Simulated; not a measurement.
TaAl3:

```
CELL_PARAMETERS angstrom
-1.92060 1.92060 4.27010
1.92060 -1.92060 4.27010
1.92060 1.92060 -4.27010
ATOMIC_POSITIONS crystal
Ta 0.50000 0.50000 0.00000
Al 0.25000 0.75000 0.50000
Al 0.75000 0.25000 0.50000
Al 0.00000 0.00000 0.00000
```

Base run:

```yaml
Program: an electronic-structure code
Functional: r2SCAN
Potentials_or_basis: built-in PAW
Cutoff: 500 eV
Density_cutoff: 2000 eV
k_mesh: 10 × 10 × 10
Occupations: fermi-dirac, width 0.05 eV
Spin: no spin polarisation
```

Its results: band gap on the k mesh none (metal or under the smearing width); pressure -1.0 GPa.

Question: The run is repeated on the same cell with these changes: functional from r2SCAN to PBEsol; cutoff from 500 eV to 420 eV; density cutoff from 2000 eV to 1680 eV. What comes out?

Answer: Band gap on the k mesh none (metal or under the smearing width); pressure -1.5 GPa.

Caveats: the PAW data sets come from PBE, with cores solved anew for the run's functional, which leaves a small shift of forces and pressure.

Not every run made on this cell is shown here.

Wall times with 4 atoms in the input: PBEsol band structure, 6.9 s on 2 threads of Intel Xeon Platinum 8259CL (Skylake/Cascade Lake); r2SCAN band structure, 14 s on 2 threads of Arm Neoverse V2. Each time covers all that its run computed. The hosts were shared, so the times are rough. The program was a development build.
